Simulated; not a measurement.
## Charge transition levels of the Cr on the Zn site in ZnSnO3, term by term

All numbers below come from DFT PBE, scalar-relativistic, plane waves, PAW. (420 eV cutoff, 2×2×2 k-mesh, shifted by half a step, Gaussian smearing of 0.01 eV, collinear spin)

Host crystal, relaxed:

```
Zn Sn O
1.0
     2.68581    1.55065    4.75938
    -2.68581    1.55065    4.75938
     0.00000   -3.10131    4.75938
Zn Sn O
2 2 6
Cartesian
  0.0000 0.0000 5.2309
  0.0000 0.0000 9.0472
  0.0000 0.0000 2.1441
  0.0000 0.0000 12.1340
  -1.0607 -1.5872 5.9768
  1.9049 -0.1250 5.9768
  -0.8442 1.7121 5.9768
  1.0607 1.5872 8.3013
  0.8442 -1.7121 8.3013
  -1.9049 0.1250 8.3013
```

The Cr on the Zn site was set at (0.366, 0.366, 0.366) of the host cell, in a supercell of 40 sites (476 Å³), relaxed at fixed cell in each charge q. The host's Kohn–Sham gap is 1.32 eV and its static dielectric constant 16.6 (mean). For each charge: the supercell's free energy over the neutral one with q electrons exchanged at the valence band top, F(q) − F(0) + qE_v; the image-charge term; and the term that aligns the potential far from the defect with the host's.

```json
{"q": "+1", "F(q) − F(0) + qE_v (eV)": "-2.826", "image charge (eV)": "0.163", "alignment (eV)": "0.097"}
{"q": "0", "F(q) − F(0) + qE_v (eV)": "0.000", "image charge (eV)": "0.000", "alignment (eV)": "0.000"}
{"q": "-1", "F(q) − F(0) + qE_v (eV)": "2.903", "image charge (eV)": "0.163", "alignment (eV)": "-0.299"}
```

Task: Add the terms and find the levels between neighbouring charges, ε(q/q′) = [A(q′) − A(q)]/(q − q′), with and without the two corrections.

Result: A(q): -2.566 eV for +1, 0.000 eV for 0, 2.766 eV for -1.
```csv
level,corrected (eV over E_v),uncorrected (eV)
(+1/0),2.57,2.83
(0/-1),2.77,2.90
```

As a check, a point charge in a simple cubic cell of this volume has q²αe²/(2εL) = 0.158 q² eV (e² = 14.40 eV Å, α = 2.837, L = 7.81 Å); the shape of the real cell and the anisotropy of ε can change it somewhat. The term grows as q², so it pushes donor levels down and acceptor levels up. The program doubts the alignment for q = +1, -1, so levels beside it are uncertain by about that term.

Task: Which of these charges is lowest with the Fermi level at the valence band top, at mid-gap and at the conduction band bottom?

Result: The line A(q) + qE_F that lies lowest gives the charge: +1 at E_F = 0.00 eV, +1 at E_F = 0.66 eV, +1 at E_F = 1.32 eV. (+1/0) and (0/-1) fall outside this Kohn–Sham gap, so the change of charge isn't reached within it; the real gap is usually wider and may hold a localised level, while a level that comes from a carrier in the host's bands only marks the band edge and moves with it. In charge 0 the cell has partly filled levels, from a carrier spread over the host's bands, a defect level that the small cell broadens into a band, or a degenerate defect level that the symmetric start can't split, so the levels beside it are doubtful. In charge 0 the extra carrier may sit in the host's bands, sampled away from their edge; a term of -1.24 eV would put the level beside it at that edge (it also undoes corrections that don't apply to a spread carrier) and isn't included above. In charge -1 the extra carrier may sit in the host's bands, sampled away from their edge; a term of -2.62 eV would put the level beside it at that edge (it also undoes corrections that don't apply to a spread carrier) and isn't included above. Charges beyond those computed could lie lower near the band edges.

Task: The neutral defect forms at 0.04 eV with atoms taken from and returned to the elements. What are the formation energies at those three Fermi levels, and what share of sites would hold the defect at 1200 K with E_F at mid-gap, if the host still stood at that temperature?

Result: E_f = E_f(0) + A(q) + qE_F = -2.52, -1.86, -1.20 eV. With E_f this low the dilute formula fails: the defect would form in large numbers and pin the Fermi level, or these chemical potentials lie outside the host's range of stability. Both elements stand at their elemental potentials, a limit that the host or competing compounds often put out of reach. The small cell and the narrow Kohn–Sham gap leave errors of tenths of an eV or more.

Of the three charges computed, +1 is lowest throughout the Kohn–Sham gap, so Cr on the Zn site acts as a donor here. The chemistry is that of an aliovalent substitution: Cr replaces Zn(II) and probably settles as Cr(III), whose half-filled t2g shell is favoured by the ligand field of the oxygens. The next electron would have to enter an antibonding, eg-like Cr orbital, and it goes instead into the host's conduction band, which in such stannates is largely Sn 5s in character and strongly dispersive.

The two computed levels therefore describe band filling in a small cell rather than successive reductions of Cr, and their spacing is no measure of the repulsion within the d shell. The formation energy rises from -2.52 to -1.20 eV across the gap because the electron released by the donor enters a reservoir of increasing Fermi energy. Whether Cr doping would yield free electrons remains open, since zinc vacancies or Cr(III) on the Sn site could compensate the donor.

Timing: 8 of the runs behind this (inputs of 2 to 40 atoms) took 3.1 s to 2 min of wall time each (median 28 s), on 1 to 4 threads of Intel Xeon 6975P-C (Granite Rapids) or Intel Xeon Platinum 8488C (Sapphire Rapids), where recorded. Among them: PBE single point, 3.1 s on 4 threads; PBE relaxation (3 runs), 43 s to 2 min each on 4 threads. Launch command of the longest: `dft run input.yaml --threads 4 --pin off --max-ram 10240MiB --backend cpu --events-out ev --progress --plain --runs-dir out`. The times give a sense of scale, and aren't a controlled comparison. Some machines were shared, and the program was a development build.
